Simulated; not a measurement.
This script for a charge-density difference against the sublattices of SiC, space group F-43m with the Python package of the program (0.2.0) holds a mistake.

`run_drho.py`
```python
"""Density of SiC less that of its sublattices."""

import dft as az
import numpy as np

vectors0 = np.array([
    [0.0, 2.179, 2.179],
    [2.179, 0.0, 2.179],
    [2.179, 2.179, 0.0],
])
sites = [
    ("Si", (0.0, 0.0, 0.0)),
    ("C", (0.25, 0.25, 0.25)),
]


def on_lattice(cell):
    crystal = az.Crystal(lattice=az.Lattice.of(cell))
    for symbol, position in sites:
        crystal = crystal.atom(symbol, position)
    return crystal

# one cutoff and one grid for all runs, so that the fields can be subtracted
def solve(crystal):
    return (
        crystal.calculation()
        .functional("pbe")
        .occupations(az.OccupationsMethod.FERMI_DIRAC, width=0.1)
        .mixing("anderson", beta=1.5, ndim=2)
        .scf(max_iterations=85)
        .basis(460, grid_basis="typed")
        .kpoints(7, 7, 7)
        .density()
        .run(threads=1)
    )


whole = solve(on_lattice(vectors0))
difference = whole.density().channels[0].density_e_per_ang3.copy()
binding = whole.report["free_energy_ev"]
for element in ["Si", "C"]:
    part = az.Crystal(lattice=az.Lattice.of(vectors0))
    for symbol, position in sites:
        if symbol == element:
            part = part.atom(symbol, position)
    alone = solve(part)
    difference -= alone.density().channels[0].density_e_per_ang3
    binding -= alone.report["free_energy_ev"]
    print(f"{element} sublattice: {alone.report['n_electrons']:g} electrons, {alone.report['n_iterations']} iterations")

voxel = abs(np.linalg.det(vectors0)) / difference.size
print(f"energy of the crystal less its unpolarised sublattices: {binding / len(sites):.4f} eV/atom")
print(f"net charge of the difference {difference.sum() * voxel:.5f} e, charge moved {0.5 * np.abs(difference).sum() * voxel:.3f} e")
print(f"extremes {difference.min():.4f} and {difference.max():.4f} e/A^3")
for (symbol, position) in sites:
    index = tuple(int(round(p * n)) % n for p, n in zip(position, difference.shape))
    print(f"  change of the pseudo-density at the grid point nearest {symbol}: {difference[index]:+.4f} e/A^3")
```

```console
$ python run_drho.py
Traceback (most recent call last):
  File "run_drho.py", line 38, in <module>
    whole = solve(on_lattice(vectors0))
  File "run_drho.py", line 34, in solve
    .run(threads=1)
     ~~~^^^^^^^^^^^
  ...
dft.RefusalError: invalid value for `scf.mixing.beta`: must be finite and in (0, 1]; got 1.5
$ echo $?
1
```
(Library frames cut from the traceback.)

What is wrong, and how is it mended?

The fault: the mixing step is too large. Mended:

```diff
--- before
+++ after
@@ -28,3 +28,2 @@
         .occupations(az.OccupationsMethod.FERMI_DIRAC, width=0.1)
-        .mixing("anderson", beta=1.5, ndim=2)
         .scf(max_iterations=85)
```

With that change:

Output of `python run_drho.py`:
```text
Si sublattice: 4 electrons, 6 iterations
C sublattice: 4 electrons, 6 iterations
energy of the crystal less its unpolarised sublattices: -3.9292 eV/atom
net charge of the difference 0.00000 e, charge moved 0.725 e
extremes -0.1361 and 0.3911 e/A^3
  change of the pseudo-density at the grid point nearest Si: -0.0227 e/A^3
  change of the pseudo-density at the grid point nearest C: +0.3911 e/A^3
```

Notes:
- The fields are valence quantities on the plane-wave grid; their values near the nuclei depend on the potentials.
- The starting cell is as deposited in a crystallographic database; the results hold for this polymorph, which needn't be the stable one.
- Charge moved counts every rearrangement, bonding and polarisation too, and is no transfer between atoms; the bare sublattices are artificial references. Values near the nuclei depend on the potentials.
- Hardware and time: 1.8 s on 1 thread of Arm Neoverse V1 (shared host), peak memory 0.32 GiB.

(Lines on the test bed's own set-up are left out of the output.)
